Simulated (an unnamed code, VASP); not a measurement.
# LiCr4GaS8 in two plane-wave programs, part 2 of 2

Aim: how closely do two programs agree when they are given the same cell, functional and k mesh? The cell is taken from a series of runs on this material, whose earlier steps may have relaxed, scaled, displaced or heated it; both programs get it as it stands.

VASP 6.6.1 and the unnamed code.

So far: Set-up; the unnamed code: relaxation of cell and atoms, PBEsol, DFT+U.

## (3) VASP: relaxation of cell and atoms, PBEsol, DFT+U

Level of this step: PBEsol, DFT+U (Cr d 3.7 eV), spin-polarised from a ferromagnetic start; plane waves and PAW (Li_sv, Cr_pv, Ga_d, S) (VASP).

The same cell, functional, mesh and smearing now go to VASP, with its own data sets.

Lines of VASP's logs that name or quote its potential files are left out.

INCAR

```
SYSTEM = LiCr4GaS8
PREC = Accurate
ENCUT = 750
EDIFF = 1E-07
NELM = 200
ISMEAR = 0
SIGMA = 0.1
LREAL = .FALSE.
ALGO = Normal
GGA = PS
NBANDS = 84
ISPIN = 2
MAGMOM = -0 2.92 2.92 2.92 2.92 0.02 -0.19 -0.19 -0.19 -0.19 -0.1 -0.1 -0.1 -0.1
LDAU = .TRUE.
LDAUTYPE = 2
LDAUL = -1 2 -1 -1
LDAUU = 0 3.7 0 0
LDAUJ = 0 0 0 0
LDAUPRINT = 1
LASPH = .TRUE.
LMAXMIX = 4
LORBIT = 11
LWAVE = .FALSE.
LCHARG = .FALSE.
ISIF = 3
IBRION = 2
NSW = 80
EDIFFG = -0.005
GGA_COMPAT = .FALSE.
NELMIN = 4
KPAR = 4
```

POSCAR

```
LiCr4GaS8
1.0
    0.0000000000      5.0445890000      5.0445890000
    5.0445890000      0.0000000000      5.0445890000
    5.0445890000      5.0445890000      0.0000000000
Li Cr Ga S
1 4 1 8
Direct
    0.0000000000      0.0000000000      0.0000000000
    0.6291110138      0.1126669586      0.6291110138
    0.6291110138      0.6291110138      0.6291110138
    0.1126669586      0.6291110138      0.6291110138
    0.6291110138      0.6291110138      0.1126669586
    0.2500000000      0.2500000000      0.2500000000
    0.8629560307      0.4111319079      0.8629560307
    0.8629560307      0.8629560307      0.8629560307
    0.4111319079      0.8629560307      0.8629560307
    0.8629560307      0.8629560307      0.4111319079
    0.3848089507      0.8455731478      0.3848089507
    0.3848089507      0.3848089507      0.3848089507
    0.8455731478      0.3848089507      0.3848089507
    0.3848089507      0.3848089507      0.8455731478
```

KPOINTS

```
Automatic mesh
0
Gamma
6 6 6
0 0 0
```

The projector-augmented-wave data sets are Li_sv, Cr_pv, Ga_d and S (PBE family, release 64).

On the command line:

```sh
$ mpirun -np 4 vasp_std
```

Numbers of over 12 decimals in the logs are rounded to 6 here.

What it wrote:

```text
[banner, memory and clock lines left out]
running    4 mpi-ranks, on    1 nodes
 distrk:  each k-point on    1 cores,    4 groups
 distr:  one band on    1 cores,    1 groups

 POSCAR found type information on POSCAR LiCrGaS
 POSCAR found :  4 types and      14 ions
|                                                                             |
|               ----> ADVICE to this user running VASP <----                  |
|                                                                             |
|     You enforced a specific xc type in the INCAR file but a different       |
|     [... a line on the potential file left out ...]
|     I HOPE YOU KNOW WHAT YOU ARE DOING!                                     |
|                                                                             |

 LDA part: xc-table for (Slater+PW92), standard interpolation
 POSCAR, INCAR and KPOINTS ok, starting setup
 FFT: planning ... GRIDC
 FFT: planning ... GRID_SOFT
 FFT: planning ... GRID
 WAVECAR not read
 entering main loop
       N       E                     dE             d eps       ncg     rms          rms(c)
DAV:   1     0.147189381969E+04    0.14719E+04   -0.63372E+04  5992   0.189E+03
DAV:   2     0.131581687311E+03   -0.13403E+04   -0.12544E+04  5408   0.542E+02
DAV:   3    -0.700870829866E+02   -0.20167E+03   -0.18937E+03  6340   0.175E+02
DAV:   4    -0.867180552403E+02   -0.16631E+02   -0.16398E+02  7172   0.492E+01
DAV:   5    -0.876213022658E+02   -0.90325E+00   -0.89996E+00  8976   0.996E+00    0.309E+01
DAV:   6    -0.884552496276E+02   -0.83395E+00   -0.82776E+01  6688   0.530E+01    0.331E+01
DAV:   7    -0.829010836742E+02    0.55542E+01   -0.25113E+01  6332   0.377E+01    0.125E+01
DAV:   8    -0.832947867007E+02   -0.39370E+00   -0.35459E+00  6712   0.574E+00    0.647E+00
DAV:   9    -0.833079692500E+02   -0.13183E-01   -0.51735E-01  7712   0.386E+00    0.183E+00
DAV:  10    -0.833221941209E+02   -0.14225E-01   -0.20666E-01  6416   0.224E+00    0.111E+00
DAV:  11    -0.833227098411E+02   -0.51572E-03   -0.20733E-02  7620   0.470E-01    0.593E-01
DAV:  12    -0.833239036337E+02   -0.11938E-02   -0.37535E-03  7120   0.254E-01    0.272E-01
DAV:  13    -0.833241903509E+02   -0.28672E-03   -0.48149E-04  7428   0.875E-02    0.136E-01
DAV:  14    -0.833242639489E+02   -0.73598E-04   -0.11487E-04  6888   0.506E-02    0.770E-02
DAV:  15    -0.833243051738E+02   -0.41225E-04   -0.41932E-05  6680   0.217E-02    0.240E-02
DAV:  16    -0.833243113765E+02   -0.62027E-05   -0.63306E-06  7472   0.847E-03    0.755E-03
DAV:  17    -0.833243134971E+02   -0.21206E-05   -0.21070E-06  5908   0.429E-03    0.520E-03
DAV:  18    -0.833243143322E+02   -0.83513E-06   -0.64545E-07  5816   0.250E-03    0.293E-03
DAV:  19    -0.833243143599E+02   -0.27730E-07   -0.11599E-07  4964   0.121E-03
   1 F= -.83324314E+02 E0= -.83324314E+02  d E =-.833243E+02  mag=    12.0000
[...]
2 F= -.83367268E+02 E0= -.83367268E+02  d E =-.429539E-01  mag=    12.0000
[...]
3 F= -.83373089E+02 E0= -.83373089E+02  d E =-.487745E-01  mag=    12.0000
[...]
4 F= -.83375824E+02 E0= -.83375824E+02  d E =-.273479E-02  mag=    12.0000
[...]
5 F= -.83377102E+02 E0= -.83377102E+02  d E =-.401337E-02  mag=    12.0000
[...]
6 F= -.83377470E+02 E0= -.83377470E+02  d E =-.367362E-03  mag=    12.0000
[...]
7 F= -.83377540E+02 E0= -.83377540E+02  d E =-.437415E-03  mag=    12.0000
 curvature:  -0.87 expect dE=-0.130E-04 dE for cont linesearch -0.127E-08
 trial: gam= 0.02827 g(F)=  0.829E-05 g(S)=  0.664E-05 ort = 0.873E-06 (trialstep = 0.116E+01)
 search vector abs. value=  0.154E-04
 bond charge predicted
       N       E                     dE             d eps       ncg     rms          rms(c)
DAV:   1    -0.833776107429E+02   -0.71173E-04   -0.31541E-03  7052   0.529E-01    0.839E-02
DAV:   2    -0.833775680924E+02    0.42651E-04   -0.58348E-04  6268   0.178E-01    0.655E-02
DAV:   3    -0.833775537563E+02    0.14336E-04   -0.77560E-05  6276   0.672E-02    0.257E-02
DAV:   4    -0.833775484214E+02    0.53349E-05   -0.20806E-05  6888   0.147E-02    0.122E-02
DAV:   5    -0.833775474162E+02    0.10053E-05   -0.45563E-06  7040   0.113E-02    0.805E-03
DAV:   6    -0.833775476571E+02   -0.24095E-06   -0.68908E-07  6068   0.480E-03    0.479E-03
DAV:   7    -0.833775479612E+02   -0.30410E-06   -0.74309E-08  4144   0.213E-03    0.188E-03
DAV:   8    -0.833775480633E+02   -0.10212E-06   -0.48463E-08  3012   0.131E-03    0.493E-04
DAV:   9    -0.833775480798E+02   -0.16471E-07   -0.10888E-08  2948   0.522E-04
   8 F= -.83377548E+02 E0= -.83377548E+02  d E =-.842431E-05  mag=    12.0000
 trial-energy change:   -0.000008  1 .order   -0.000009   -0.000017    0.000000
 step:   1.1548(harm=  1.1548)  dis= 0.00015  next Energy=   -83.377548 (dE=-0.863E-05)
 reached required accuracy - stopping structural energy minimisation
```

Parts of OUTCAR (step 3):

```text
ion  position               nearest neighbor table
   1  0.000  0.000  0.000-   7 2.39   9 2.39  10 2.39   8 2.39
   2  0.629  0.113  0.629-   8 2.36   9 2.36  10 2.36  13 2.47  14 2.47  12 2.47
   3  0.629  0.629  0.629-   7 2.36   9 2.36  10 2.36  11 2.47  13 2.47  14 2.47
   4  0.113  0.629  0.629-   8 2.36   7 2.36  10 2.36  11 2.47  14 2.47  12 2.47
   5  0.629  0.629  0.113-   8 2.36   7 2.36   9 2.36  11 2.47  13 2.47  12 2.47
   6  0.250  0.250  0.250-  12 2.36  11 2.36  13 2.36  14 2.36
   7  0.863  0.411  0.863-   3 2.36   4 2.36   5 2.36   1 2.39
   8  0.863  0.863  0.863-   2 2.36   4 2.36   5 2.36   1 2.39
   9  0.411  0.863  0.863-   3 2.36   2 2.36   5 2.36   1 2.39
  10  0.863  0.863  0.411-   3 2.36   2 2.36   4 2.36   1 2.39
  11  0.385  0.846  0.385-   6 2.36   5 2.47   4 2.47   3 2.47
  12  0.385  0.385  0.385-   6 2.36   4 2.47   5 2.47   2 2.47
  13  0.846  0.385  0.385-   6 2.36   5 2.47   2 2.47   3 2.47
  14  0.385  0.385  0.846-   6 2.36   4 2.47   2 2.47   3 2.47

  LATTYP: Found a face centered cubic cell.
 ALAT       =    10.0891780000

 Subroutine GETGRP returns: Found 24 space group operations
 (whereof 24 operations were pure point group operations)

The static configuration has the point symmetry T_d .

 Found     16 irreducible k-points:

   k-points           NKPTS =     16   k-points in BZ     NKDIM =     16   number of bands    NBANDS=     84

   dimension x,y,z NGX =    64 NGY =   64 NGZ =   64
   dimension x,y,z NGXF=   128 NGYF=  128 NGZF=  128

   ENCUT  =  750.0 eV  55.12 Ry    7.42 a.u.  15.93 15.93 15.93*2*pi/ulx,y,z

   NELECT =     112.0000    total number of electrons

 k-points in reciprocal lattice and weights: Automatic mesh
   0.00000000  0.00000000  0.00000000       0.005
   0.16666667  0.00000000  0.00000000       0.037
   0.33333333  0.00000000  0.00000000       0.037
   0.50000000  0.00000000  0.00000000       0.019
   0.16666667  0.16666667  0.00000000       0.028
   0.33333333  0.16666667  0.00000000       0.111
   0.50000000  0.16666667  0.00000000       0.111
  -0.33333333  0.16666667  0.00000000       0.111
  -0.16666667  0.16666667  0.00000000       0.056
[...]
-0.33333333  0.33333333  0.16666667       0.111
  -0.33333333  0.50000000  0.16666667       0.056

atom =   2  type =  2  l = 2

 onsite density matrix

spin component  1

  0.9121 -0.0040  0.0136  0.0040  0.0000
 -0.0040  0.9121 -0.0068  0.0040  0.0118
  0.0136 -0.0068  0.4179  0.0068  0.0000
  0.0040  0.0040  0.0068  0.9121  0.0118
  0.0000  0.0118  0.0000  0.0118  0.4179

spin component  2

  0.0321  0.0001  0.0015 -0.0001 -0.0000
  0.0001  0.0321 -0.0007 -0.0001  0.0013
  0.0015 -0.0007  0.1955  0.0007 -0.0000
 -0.0001 -0.0001  0.0007  0.0321  0.0013
 -0.0000  0.0013 -0.0000  0.0013  0.1955

 occupancies and eigenvectors

  o =  0.0320  v =  0.0000  0.0000  0.0000  0.0000  0.0000 -0.1981 -0.5869  0.0027 -0.7850  0.0106      0.0000  0.0000  0.0000  0.0000  0.0000  0.0000  0.0000  0.0000  0.0000  0.0000
  o =  0.0320  v =  0.0000  0.0000  0.0000  0.0000  0.0000  0.7920 -0.5676 -0.0106  0.2245  0.0027      0.0000  0.0000  0.0000  0.0000  0.0000  0.0000  0.0000  0.0000  0.0000  0.0000
  o =  0.0323  v =  0.0000  0.0000  0.0000  0.0000  0.0000 -0.5774 -0.5774  0.0000  0.5774  0.0000      0.0000  0.0000  0.0000  0.0000  0.0000  0.0000  0.0000  0.0000  0.0000  0.0000
  o =  0.1955  v =  0.0000  0.0000  0.0000  0.0000  0.0000 -0.0005 -0.0075 -0.0531 -0.0080 -0.9985      0.0000  0.0000  0.0000  0.0000  0.0000  0.0000  0.0000  0.0000  0.0000  0.0000
  o =  0.1955  v =  0.0000  0.0000  0.0000  0.0000  0.0000  0.0089 -0.0049  0.9985  0.0040 -0.0531      0.0000  0.0000  0.0000  0.0000  0.0000  0.0000  0.0000  0.0000  0.0000  0.0000
  o =  0.4174  v = -0.0271  0.0169  0.9893 -0.0102 -0.1420  0.0000  0.0000  0.0000  0.0000  0.0000      0.0000  0.0000  0.0000  0.0000  0.0000  0.0000  0.0000  0.0000  0.0000  0.0000
  o =  0.4174  v = -0.0039 -0.0215  0.1420 -0.0254  0.9893  0.0000  0.0000  0.0000  0.0000  0.0000      0.0000  0.0000  0.0000  0.0000  0.0000  0.0000  0.0000  0.0000  0.0000  0.0000
  o =  0.9041  v =  0.5774  0.5774  0.0000 -0.5774  0.0000  0.0000  0.0000  0.0000  0.0000  0.0000      0.0000  0.0000  0.0000  0.0000  0.0000  0.0000  0.0000  0.0000  0.0000  0.0000
  o =  0.9167  v =  0.8038 -0.5238  0.0330  0.2800 -0.0058  0.0000  0.0000  0.0000  0.0000  0.0000      0.0000  0.0000  0.0000  0.0000  0.0000  0.0000  0.0000  0.0000  0.0000  0.0000
  o =  0.9167  v =  0.1407  0.6257  0.0058  0.7665  0.0330  0.0000  0.0000  0.0000  0.0000  0.0000      0.0000  0.0000  0.0000  0.0000  0.0000  0.0000  0.0000  0.0000  0.0000  0.0000

atom =   3  type =  2  l = 2

 onsite density matrix

spin component  1

  0.9121 -0.0040 -0.0136 -0.0040 -0.0000
[...]
o =  0.9167  v =  0.4962  0.8092 -0.0204 -0.3130  0.0266  0.0000  0.0000  0.0000  0.0000  0.0000      0.0000  0.0000  0.0000  0.0000  0.0000  0.0000  0.0000  0.0000  0.0000  0.0000

 average (electrostatic) potential at core
       1 -58.3106       2 -71.1043       3 -71.1043       4 -71.1043       5 -71.1043
       6 -65.4149       7 -85.7340       8 -85.7340       9 -85.7340      10 -85.7340
      11 -86.3395      12 -86.3395      13 -86.3395      14 -86.3395

 E-fermi :   5.0083

 spin component 1
 k-point     1 :       0.0000    0.0000    0.0000
  band No.  band energies     occupation
    ...
     58       3.2714      1.00000
     59       3.2714      1.00000
     60       4.6522      1.00000
     61       4.6522      1.00000
     62       4.6522      1.00000
     63       6.4675      0.00000
     64       7.3281      0.00000
     65       7.3283      0.00000
     66       7.3703      0.00000
     67       7.3703      0.00000
    ...

 k-point     2 :       0.1667    0.0000    0.0000
  band No.  band energies     occupation
    ...
     58       3.3357      1.00000
     59       3.3519      1.00000
     60       4.2739      1.00000
     61       4.6412      1.00000
     62       4.6412      1.00000
     63       6.6239      0.00000
     64       7.0764      0.00000
     65       7.0765      0.00000
     66       7.2489      0.00000
     67       7.2490      0.00000
    ...

 k-point     3 :       0.3333    0.0000    0.0000
  band No.  band energies     occupation
    ...
     58       3.6258      1.00000
     59       3.6258      1.00000
     60       3.7460      1.00000
     61       4.5375      1.00000
     62       4.5375      1.00000
     63       6.5953      0.00000
     64       6.6827      0.00000
     65       6.6827      0.00000
     66       7.0117      0.00000
     67       7.0118      0.00000
    ...

 k-point     4 :       0.5000    0.0000    0.0000
  band No.  band energies     occupation
    ...
     58       3.5915      1.00000
     59       3.8383      1.00000
     60       3.8384      1.00000
     61       4.3970      1.00000
     62       4.3970      1.00000
     63       6.5285      0.00000
     64       6.5315      0.00000
     65       6.5315      0.00000
     66       6.9036      0.00000
     67       6.9037      0.00000
    ...

 k-point     5 :       0.1667    0.1667    0.0000
  band No.  band energies     occupation
    ...
     58       3.3831      1.00000
     59       3.3831      1.00000
     60       4.2124      1.00000
     61       4.6212      1.00000
     62       4.6212      1.00000
     63       6.5551      0.00000
     64       6.9944      0.00000
     65       6.9944      0.00000
     66       7.0447      0.00000
     67       7.2726      0.00000
    ...

 k-point     6 :       0.3333    0.1667    0.0000
  band No.  band energies     occupation
    ...
     58       3.5401      1.00000
     59       3.5940      1.00000
     60       3.8344      1.00000
     61       4.5312      1.00000
     62       4.5602      1.00000
     63       6.3924      0.00000
     64       6.6268      0.00000
     65       6.6517      0.00000
     66       6.9488      0.00000
     67       7.0916      0.00000
    ...

  Total        0.0054784      0.0054784      0.0054784      0.0000000     -0.0000000     -0.0000000
  in kB        0.0348455      0.0348455      0.0348455      0.0000000     -0.0000000     -0.0000000
  external PRESSURE =       0.0348455 kB  Pullay stress =       0.0000000 kB

  energy-cutoff  :      750.00
  volume of cell :      251.90
      direct lattice vectors                 reciprocal lattice vectors
     0.000000000  5.012603014  5.012603014    -0.099748573  0.099748573  0.099748573
     5.012603014 -0.000000000  5.012603014     0.099748573 -0.099748573  0.099748573
     5.012603014  5.012603014 -0.000000000     0.099748573  0.099748573 -0.099748573

 POSITION                                       TOTAL-FORCE (eV/Angst)
 -----------------------------------------------------------------------------------
      0.00000      0.00000      0.00000         0.000000     -0.000000     -0.000000
      3.71986      6.30534      3.71986         0.000229     -0.000229      0.000229
      6.30534      6.30534      6.30534        -0.000229     -0.000229     -0.000229
      6.30534      3.71986      3.71986        -0.000229      0.000229      0.000229
      3.71986      3.71986      6.30534         0.000229      0.000229     -0.000229
      2.50630      2.50630      2.50630         0.000000     -0.000000     -0.000000
      6.36813      8.66968      6.36813        -0.001151      0.001151     -0.001151
      8.66968      8.66968      8.66968         0.001151      0.001151      0.001151
      8.66968      6.36813      6.36813         0.001151     -0.001151     -0.001151
      6.36813      6.36813      8.66968        -0.001151     -0.001151      0.001151
      6.18293      3.84228      6.18293         0.000602     -0.000602      0.000602
      3.84228      3.84228      3.84228        -0.000602     -0.000602     -0.000602
      3.84228      6.18293      6.18293        -0.000602      0.000602      0.000602
      6.18293      6.18293      3.84228         0.000602      0.000602     -0.000602
 -----------------------------------------------------------------------------------
    total drift:                                0.000000      0.000000      0.000000

  FREE ENERGIE OF THE ION-ELECTRON SYSTEM (eV)
  ---------------------------------------------------
  free  energy   TOTEN  =       -83.3775480798 eV

  energy  without entropy=      -83.3775480710  energy(sigma->0) =      -83.37754808

 reached required accuracy - stopping structural energy minimisation

 total charge
# of ion       s       p       d       tot
------------------------------------------
    1        2.026   0.072   0.000   2.098
    2        0.286   6.289   4.034  10.609
    3        0.286   6.289   4.034  10.609
    4        0.286   6.289   4.034  10.609
    5        0.286   6.289   4.034  10.609
    6        0.823   0.740  10.047  11.610
    7        1.325   2.427   0.000   3.752
    8        1.325   2.427   0.000   3.752
    9        1.325   2.427   0.000   3.752
   10        1.325   2.427   0.000   3.752
   11        1.317   2.410   0.000   3.727
   12        1.317   2.410   0.000   3.727
   13        1.317   2.410   0.000   3.727
   14        1.317   2.410   0.000   3.727
--------------------------------------------------
tot         14.563  45.316  26.181  86.060

 magnetization (x)
# of ion       s       p       d       tot
------------------------------------------
    1        0.000   0.001   0.000   0.002
    2        0.037   0.038   3.076   3.151
    3        0.037   0.038   3.076   3.151
    4        0.037   0.038   3.076   3.151
    5        0.037   0.038   3.076   3.151
    6        0.015   0.020  -0.002   0.033
    7       -0.009  -0.151   0.000  -0.160
    8       -0.009  -0.151   0.000  -0.160
    9       -0.009  -0.151   0.000  -0.160
   10       -0.009  -0.151   0.000  -0.160
   11       -0.006  -0.084   0.000  -0.090
   12       -0.006  -0.084   0.000  -0.090
   13       -0.006  -0.084   0.000  -0.090
   14       -0.006  -0.084   0.000  -0.090
--------------------------------------------------
tot          0.103  -0.766  12.303  11.640

[... 6 further parts left out ...]
```

CONTCAR:

```
LiCr4GaS8
   1.00000000000000
     0.0000000000000000    5.0126030135644459    5.0126030135644459
     5.0126030135644459   -0.0000000000000000    5.0126030135644459
     5.0126030135644459    5.0126030135644459   -0.0000000000000000
  Li              Cr              Ga              S
     1     4     1     8
Direct
     0.0000000000000000    0.0000000000000000    0.0000000000000000
     0.6289488181864037    0.1131535454407890    0.6289488181864037
     0.6289488181864037    0.6289488181864037    0.6289488181864037
     0.1131535454407890    0.6289488181864037    0.6289488181864037
     0.6289488181864037    0.6289488181864037    0.1131535454407890
     0.2500000000000000    0.2500000000000000    0.2500000000000000
     0.8647879351086967    0.4056361946739026    0.8647879351086967
     0.8647879351086967    0.8647879351086967    0.8647879351086967
     0.4056361946739026    0.8647879351086967    0.8647879351086967
     0.8647879351086967    0.8647879351086967    0.4056361946739026
     0.3832619782332500    0.8502140652002483    0.3832619782332500
     0.3832619782332500    0.3832619782332500    0.3832619782332500
     0.8502140652002483    0.3832619782332500    0.3832619782332500
     0.3832619782332500    0.3832619782332500    0.8502140652002483
```

## (4) Differences

Known differences besides the potentials themselves: VASP starts from the moments at which the unnamed code ended; U acts on the PAW sphere in VASP and on atomic orbitals in the unnamed code, so only states and trends compare; VASP's second relaxation, with the basis of the relaxed cell, did not converge, so the first is compared; the data sets hold 120 valence electrons in the unnamed code (on its default PAW (the set named soft_2) files) and 112 in VASP; the cutoff is 420 eV in the unnamed code and 750 eV in VASP; the unnamed code makes its cores anew for this functional, VASP keeps those of its PBE data sets; the unnamed code adds a Pulay correction to the stress that steers its cell, VASP none; site moments are counted in spheres of each program's own size. Total energies have different zeros and are not compared.

Both answers:

```tsv
quantity	unnamed code	VASP	difference
volume (Å³)	251.57	251.90	-0.13 %
edge a after relaxation, in the typed setting (Å)	7.086	7.089	-0.04 %
total moment (μB)	12.00	12.00	0.00
moment on Cr2 (μB)	2.92	3.15	-0.23
moment on Cr3 (μB)	2.92	3.15	-0.23
moment on Cr4 (μB)	2.92	3.15	-0.23
moment on Cr5 (μB)	2.92	3.15	-0.23
moment on S8 (μB)	-0.19	-0.16	-0.03
moment on S7 (μB)	-0.19	-0.16	-0.03
moment on S10 (μB)	-0.19	-0.16	-0.03
moment on S9 (μB)	-0.19	-0.16	-0.03
```

## (5) What came out

```
difference in volume (relaxation of cell and atoms, PBEsol, DFT+U) : -0.13 %
```

**Reading.** The difference in volume is -0.13 % (relaxation of cell and atoms, PBEsol, DFT+U). The data sets hold unlike numbers of valence electrons (120 in the unnamed code and 112 in VASP), so part of the differences may come from the potentials. VASP runs on this material, other cells and data sets included, that failed, so that no pair exists: relaxation of cell and atoms, BLYP (timeout) and relaxation of cell and atoms, PBEsol (timeout). How closely two codes agree says nothing of how well the functional describes the real material.

[Lines on the potential files, build, host, timing and source positions are cut from VASP's logs without a mark.]

[Logs are printed without paths, hosts, clocks, repeated set-up lines and the standing remarks that a program may print on its own settings, such as how far it seeks lower states.]

[Hosts, paths, dates, database ids (printed as entryN), source tags and the programs' standing remarks are cut or masked in the printed files.]

[VASP runs that did not converge can be left out without a line of their own.]
